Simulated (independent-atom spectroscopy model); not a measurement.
## X-ray fluorescence of Al₂Ge₂O₇

Material: Al₂Ge₂O₇, density 4.096 g/cm³ (from a DFT-relaxed cell). Simulated primary fluorescence of a thick homogeneous sample (Sherman equation, xraylib cascade cross sections); no secondary enhancement or detector response. Only a fixed set of main lines is modelled (Kα, Kβ; from Sc Lℓ, Lη, Lα, Lβ1-4,6,15, Lγ1-3; from Gd Mα and Mβ, which are rough), and Siegbahn partners within 80 eV are merged at their weighted mean. Lines under 1 keV or 0.3 % are left out.

Conditions: 40 keV photons, incidence 90°, take-off 30° from the surface.

```
energy (keV)  assignment  relative intensity  depth (μm)
       9.876    Ge Kα1,2               100.0          46
      10.980    Ge Kβ1,3                18.9          61
      11.101      Ge Kβ2                0.42          62
```

The depth is the 1/e sampling depth of each line in this geometry.

No peak is listed for Al, O: its lines are not excited, lie outside the range or fall under the cut.
